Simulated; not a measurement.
The cell is Rb2CdI4 (P2_1/m) from a database of computed structures; cell and atoms were relaxed with r2SCAN. It is monoclinic, P2_1/m (No. 11); conventional cell a = 8.264 Å, b = 8.365 Å, c = 10.109 Å, β = 108.2°, 47.41 Å³ an atom. Around Rb lie 8 I at 3.68–4.45 Å; around Rb lie 8 I at 3.73–4.38 Å; around Cd lie 4 I at 2.79–2.81 Å; around I lie 1 Cd at 2.79 Å and 4 Rb at 3.72–4.45 Å; around I lie 1 Cd at 2.81 Å and 4 Rb at 3.74–3.80 Å; around I lie 1 Cd at 2.79 Å and 4 Rb at 3.68–4.38 Å.

```cif
data_structure
_symmetry_space_group_name_H-M 'P2_1/m'
_symmetry_Int_Tables_number 11
_cell_length_a 8.2635
_cell_length_b 8.3653
_cell_length_c 10.1090
_cell_angle_alpha 90.000
_cell_angle_beta 108.234
_cell_angle_gamma 90.000
_cell_volume 663.71
loop_
_atom_site_label
_atom_site_type_symbol
_atom_site_symmetry_multiplicity
_atom_site_Wyckoff_symbol
_atom_site_fract_x
_atom_site_fract_y
_atom_site_fract_z
_atom_site_occupancy
Rb1 Rb 2 e 0.22126 0.25000 0.55545 1
Rb2 Rb 2 e 0.25481 0.25000 0.06455 1
Cd1 Cd 2 e 0.77486 0.25000 0.69840 1
I1 I 2 e 0.58781 0.25000 0.41531 1
I2 I 4 f 0.99487 0.00767 0.24068 1
I3 I 2 e 0.58195 0.25000 0.88104 1
```

4 runs of the program on this cell differ in the functional (and in the settings that go with it). Levels are in eV from each run's valence top; v1 is the last filled band, c1 the first empty one.

Run A, mean stress +0.2 GPa (compression positive):

| point | v5 | v3 | v1 | c1 | c2 | c3 |
| --- | --- | --- | --- | --- | --- | --- |
| Γ | -0.37 | -0.28 | 0.00 | 3.86 | 4.48 | 5.52 |
| Z | -0.57 | -0.46 | -0.43 | 4.59 | 4.59 | 5.96 |
| D | -0.58 | -0.49 | -0.39 | 4.80 | 4.80 | 5.94 |

Run B, mean stress 0.0 GPa (compression positive):

| point | v5 | v3 | v1 | c1 | c2 | c3 |
| --- | --- | --- | --- | --- | --- | --- |
| Γ | -0.35 | -0.27 | 0.00 | 3.38 | 3.92 | 5.07 |
| Z | -0.54 | -0.43 | -0.40 | 4.04 | 4.04 | 5.53 |
| D | -0.55 | -0.46 | -0.36 | 4.21 | 4.21 | 5.52 |

Run C, mean stress +0.2 GPa (compression positive):

| point | v5 | v3 | v1 | c1 | c2 | c3 |
| --- | --- | --- | --- | --- | --- | --- |
| Γ | -0.38 | -0.29 | 0.00 | 4.55 | 5.20 | 6.23 |
| Z | -0.59 | -0.47 | -0.43 | 5.31 | 5.31 | 6.66 |
| D | -0.59 | -0.50 | -0.39 | 5.53 | 5.53 | 6.65 |

Run D, mean stress +0.5 GPa (compression positive):

| point | v5 | v3 | v1 | c1 | c2 | c3 |
| --- | --- | --- | --- | --- | --- | --- |
| Γ | -0.33 | -0.25 | 0.00 | 2.85 | 3.41 | 4.52 |
| Z | -0.51 | -0.40 | -0.39 | 3.54 | 3.54 | 4.99 |
| D | -0.53 | -0.43 | -0.35 | 3.71 | 3.71 | 4.97 |

Question: Match the runs to PBE, r2SCAN, HSE06, PBE0.

Answer: A is HSE06, B is r2SCAN, C is PBE0, D is PBE. In order of the gap: PBE 2.85, r2SCAN 3.38, HSE06 3.86, PBE0 4.55 eV.

Calculated for a static, non-magnetic cell.

No spin-orbit coupling is included; it can move band edges with weight on the heavy atoms by tenths of an eV.

The program warns that its thresholds are loose for a hybrid's stress.

The meshes of the hybrids are coarse, so their gaps aren't converged to the digits shown.

Wall times with 14 atoms in the input: PBE band structure, 9.7 s; r2SCAN single point, 18 s; r2SCAN relaxation, 30 s; PBE relaxation, 31 s; PBE0 single point, 2.3 min; HSE06 single point, 2.3 min. They ran on one NVIDIA H100 GPU, with 2 threads of AMD EPYC 7R13 (Zen 3). Each time covers all that its run computed. The hosts were shared, so the times are rough. The program was a development build.
